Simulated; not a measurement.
A plane-wave DFT run (scalar-relativistic PAW potentials unless the input names others): input and command.

```yaml
crystal:
  lattice:
    - [3.8695198476, 0.0, 0.0]
    - [0.0, 3.8695198476, 0.0]
    - [0.0, 0.0, 3.8695198476]
  atoms:
    - { symbol: Mn, position: [0.0, 0.5, 0.5], spin: 2.84 }
    - { symbol: Mn, position: [0.5, 0.0, 0.5], spin: 2.84 }
    - { symbol: Mn, position: [0.5, 0.5, 0.0], spin: 2.84 }
    - { symbol: Sn, position: [0.0, 0.0, 0.0] }
    - { symbol: "N", position: [0.5, 0.5, 0.5] }
basis:
  ecutwfc: 420
kpoints:
  mp_grid: { grid: [10, 10, 10] }
hamiltonian:
  xc: pbe
  dispersion: d4
scf:
  occupations: { method: methfessel_paxton, width: 0.2 }
output:
  forces: true
  eigenvalues: true
  stress: true
magnetization:
  spin_polarized: true
```

```bash
dft run input.yaml --threads 1 --pin off --max-ram 2560MiB --backend cpu --events-out ev --progress --plain --runs-dir out
```

Abridged log:
```
Pseudopotentials: kind: paw
Pseudopotential: Mn, paw, valence charge 15, recommended cutoff 420 eV (normal)
Pseudopotential: Sn, paw, valence charge 14, recommended cutoff 420 eV (normal)
Pseudopotential: N, paw, valence charge 5, recommended cutoff 420 eV (normal)
Functional definition: PBE
Crystal: 5 atoms, lattice volume = 57.939 Å³
Basis set: ecut = 420 eV, 1141 PW (Γ), exchange–correlation on 54×54×54 points (8 copies of the dense FFT grid, shifted against one another)
Bands: 44, of which v1, the nominal top of the filled ones, is band 32 counted from 1 (31 counted from 0)
Symmetry: 48 space group operations
Space group: Pm-3m (ITA 221), of the structure as read, at distance tolerance 3.9e-5 Å
Magnetic group: BNS 221.92 (UNI 1594), of the structure as read, at distance tolerance 3.9e-5 Å
k-points: 56 of 1000
Initial density: superposition of atomic densities (chi_scale 0.1, normalization cell, long waves kept (reshape's long-wave potential 0.01 eV rms))
Starting moments: Σ|m| = 8.52 μB on 3 of 5 sites
Initial wavefunctions: pseudopotential atomic-orbital guess
Functional: x = pbe(κ = 0.804, μ = 0.21951497), c = pbe(β = 0.06672455)
SCF iter   1: F=—  HF=-18104.663471 eV  |F-HF|=—  |Δ(HF+E_count)|=         —  Δρ=1.26e-1 (↑1.26e-1 ↓9.54e-2) dr2=1.13e0  dr2_m=6.22e0  M=3.780 μB ∫|m|=4.295 μB  β_m=0.30  ethr=1.75e-3  ⟨swp⟩=1.0  Hψ=22500  notcnv=0
Mixer restart at iter 1: flushing history
spin=Collinear: Kerker preconditioning applied to the charge; magnetization (m = ρ↑ − ρ↓) channel mixes plain (no charge-response kernel on spin).
SCF iter   2: F=—  HF=-18104.428549 eV  |F-HF|=—  |Δ(HF+E_count)|=   2.35e-1  Δρ=7.34e-2 (↑6.67e-2 ↓7.34e-2) dr2=7.07e-1  dr2_m=2.44e0  M=4.007 μB ∫|m|=4.572 μB  β_m=0.53  ethr=1.75e-3  ⟨swp⟩=2.1  Hψ=6585  notcnv=0  defer=2
SCF iter   3: F=—  HF=-18107.322041 eV  |F-HF|=—  |Δ(HF+E_count)|=    2.89e0  Δρ=3.70e-2 (↑3.63e-2 ↓3.70e-2) dr2=3.02e-1  dr2_m=6.69e-1  M=3.458 μB ∫|m|=4.037 μB  β_m=0.68  ethr=1.10e-3  ⟨swp⟩=2.9  Hψ=9756  notcnv=0  defer=207
SCF iter   4: F=—  HF=-18107.386986 eV  |F-HF|=—  |Δ(HF+E_count)|=   6.49e-2  Δρ=7.93e-3 (↑7.93e-3 ↓7.32e-3) dr2=9.28e-2  dr2_m=1.65e-2  M=3.047 μB ∫|m|=3.582 μB  β_m=0.82  ethr=4.71e-4  ⟨swp⟩=2.0  Hψ=7971  notcnv=0  defer=362
SCF iter   5: F=—  HF=-18107.426007 eV  |F-HF|=—  |Δ(HF+E_count)|=         —  Δρ=1.22e-2 (↑1.22e-2 ↓2.99e-3) dr2=8.64e-2  dr2_m=1.36e-2  M=2.819 μB ∫|m|=3.294 μB  β_m=0.82  ethr=1.45e-4  ⟨swp⟩=2.1  Hψ=7455  notcnv=0  defer=345
Mixer restart at iter 5: flushing history
SCF iter   6: F=—  HF=-18107.464884 eV  |F-HF|=—  |Δ(HF+E_count)|=   3.89e-2  Δρ=4.81e-3 (↑4.81e-3 ↓2.06e-3) dr2=1.12e-2  dr2_m=1.53e-3  M=2.895 μB ∫|m|=3.373 μB  β_m=0.70  ethr=1.35e-4  ⟨swp⟩=2.0  Hψ=9430  notcnv=0  defer=352
SCF iter   7: F=—  HF=-18107.454354 eV  |F-HF|=—  |Δ(HF+E_count)|=   1.05e-2  Δρ=3.29e-3 (↑3.29e-3 ↓6.89e-4) dr2=6.95e-3  dr2_m=1.30e-3  M=2.830 μB ∫|m|=3.302 μB  β_m=0.77  ethr=1.75e-5  ⟨swp⟩=2.0  Hψ=9785  notcnv=0  defer=353
SCF iter   8: F=—  HF=-18107.454592 eV  |F-HF|=—  |Δ(HF+E_count)|=   2.38e-4  Δρ=4.81e-4 (↑4.81e-4 ↓2.61e-4) dr2=1.89e-4  dr2_m=5.67e-5  M=2.837 μB ∫|m|=3.307 μB  β_m=0.88  ethr=1.09e-5  ⟨swp⟩=2.0  Hψ=5886  notcnv=0  defer=352
   ...
SCF iter  10: F=—  HF=-18107.412405 eV  |F-HF|=—  |Δ(HF+E_count)|=         —  Δρ=9.17e-4 (↑4.22e-4 ↓9.17e-4) dr2=1.03e-4  dr2_m=1.61e-4  M=2.849 μB ∫|m|=3.322 μB  β_m=0.94  ethr=1.61e-7  ⟨swp⟩=1.5  Hψ=5363  notcnv=0  defer=352
Mixer restart at iter 10: flushing history
iteration 10: the input's own smearing fills from here on; a Gaussian of 0.2 eV has filled iterations ahead of it
SCF iter  11: F=—  HF=-18107.412542 eV  |F-HF|=—  |Δ(HF+E_count)|=   1.36e-4  S|Δr|=    0.00e0  Δρ=5.57e-4 (↑5.57e-4 ↓2.53e-4) dr2=8.72e-5  dr2_m=6.77e-5  M=2.857 μB ∫|m|=3.334 μB  β_m=0.97  ethr=1.61e-7  ⟨swp⟩=2.2  Hψ=7818  notcnv=0  defer=352
SCF iter  12: F=—  HF=-18107.412486 eV  |F-HF|=—  |Δ(HF+E_count)|=   5.58e-5  S|Δr|=    0.00e0  Δρ=4.96e-4 (↑2.09e-4 ↓4.96e-4) dr2=2.06e-4  dr2_m=1.39e-5  M=2.860 μB ∫|m|=3.339 μB  β_m=0.97  ethr=1.36e-7  ⟨swp⟩=2.1  Hψ=8155  notcnv=0  defer=352
SCF iter  13: F=—  HF=-18107.412459 eV  |F-HF|=—  |Δ(HF+E_count)|=   2.70e-5  S|Δr|=    0.00e0  Δρ=2.15e-4 (↑2.15e-4 ↓9.18e-5) dr2=1.58e-5  dr2_m=1.03e-5  M=2.866 μB ∫|m|=3.347 μB  β_m=0.99  ethr=1.36e-7  ⟨swp⟩=2.0  Hψ=7862  notcnv=0  defer=352
SCF iter  14: F=—  HF=-18107.412463 eV  |F-HF|=—  |Δ(HF+E_count)|=   3.84e-6  S|Δr|=    0.00e0  Δρ=1.27e-4 (↑1.27e-4 ↓6.97e-5) dr2=6.28e-6  dr2_m=3.75e-6  M=2.871 μB ∫|m|=3.353 μB  β_m=0.93  ethr=2.46e-8  ⟨swp⟩=2.0  Hψ=5786  notcnv=0  defer=352
SCF iter  15: F=—  HF=-18107.412463 eV  |F-HF|=—  |Δ(HF+E_count)|=   1.48e-7  S|Δr|=    0.00e0  Δρ=3.11e-5 (↑2.15e-5 ↓3.11e-5) dr2=1.05e-7  dr2_m=3.43e-7  M=2.874 μB ∫|m|=3.358 μB  β_m=0.97  ethr=9.82e-9  ⟨swp⟩=2.1  Hψ=7002  notcnv=0  defer=352
SCF iter  16: F=—  HF=-18107.412463 eV  |F-HF|=—  |Δ(HF+E_count)|=   4.01e-7  S|Δr|=    0.00e0  Δρ=1.25e-5 (↑1.25e-5 ↓8.42e-6) dr2=2.14e-8  dr2_m=5.27e-8  M=2.876 μB ∫|m|=3.360 μB  β_m=0.98  ethr=1.56e-10  ⟨swp⟩=9.7  Hψ=20895  notcnv=0
SCF iter  17: F=-18107.412463 eV  HF=-18107.412463 eV  |F-HF|=1.53e-8  |Δ(HF+E_count)|=   8.40e-8  S|Δr|=    0.00e0  Δρ=4.46e-6 (↑4.46e-6 ↓3.94e-6) dr2=1.55e-8  dr2_m=3.84e-9  M=2.876 μB ∫|m|=3.360 μB  ethr=3.35e-11  ⟨swp⟩=4.0  Hψ=15122  notcnv=0
SCF 1 converged in 17 iterations: F = -18107.412463 eV  dr2 = 1.55e-8
this state was not tested for a lower state beside it, because cold or Methfessel-Paxton smearing, or corrected tetrahedra, fill the levels in a way that the test cannot read (fill_not_monotonic; see scf.lower_state_search)
SCF converged after 17 iterations
Magnetization: 2.8765 μB (33.4382 up, 30.5618 down)
Absolute magnetization: 3.3627 μB (∫|ρ↑−ρ↓|, with the PAW one-centre terms)
Spin contamination: 0.0504 ħ² per cell (⟨S²⟩ above its minimum at these occupations)
Per-site moments (μB) at R_I (Å): [(0.90664320, 0.79808846), (0.90664320, 0.79808846), (0.90664320, 0.79808846), (-0.08248790, 1.12866753), (-0.08418128, 0.79808846)]
Free energy (F): -18107.412463 eV
Harris-Foulkes:  -18107.412463 eV  (|F-HF|=1.53e-8)
Internal energy: -18107.418475 eV  (E = F + TS)
E sigma→0 (E₀):  -18107.413966 eV
Entropy (-TS):   0.006012 eV (1.202 meV/atom)
Fermi energy:    18.591896 eV
  E_disp       = -2.071030  (pairwise vdW)
--- Forces (eV/Å), atoms counted from 1 ---
  atom   1  Mn     0.00000000     0.00000000     0.00000000
  atom   2  Mn     0.00000000     0.00000000     0.00000000
  atom   3  Mn     0.00000000     0.00000000     0.00000000
  atom   4  Sn     0.00000000     0.00000000     0.00000000
  atom   5  N      0.00000000     0.00000000     0.00000000
--- Stress (GPa, compression-positive) ---
       -5.642617       0.000000       0.000000
        0.000000      -5.642617       0.000000
        0.000000       0.000000      -5.642617
  P = ⅓ Tr σ = -5.6426 GPa (-56.426 kbar)
```

Apart from outputs, empty bands and the relaxation, which only the reference makes, the input differs from a reference run on usual settings in scf.occupations.method: "gaussian" → "methfessel_paxton"; scf.occupations.width: 0.1 → 0.2; hamiltonian.dispersion: not typed → "d4". The reference, at the same geometry, ended its own course with pressure 0.00 GPa, largest force 0.000 eV/Å, no gap on the mesh. This run converged in 17 SCF iterations with an energy at zero smearing 414 meV/atom below the reference's (the Hamiltonian itself differs), pressure -5.64 GPa, largest force 0.000 eV/Å, no gap on the mesh. Its smearing width is looser than usual. The Hamiltonian differs as well, so the change in the result can't be put down to that alone.

Moments start parallel, and another magnetic order may lie lower. No Hubbard U is used, which oxides and halides of open 3d shells often need for their gap.

The run took 34 s on 1 thread of Arm Neoverse V2, on a shared host, peak memory 0.53 GiB.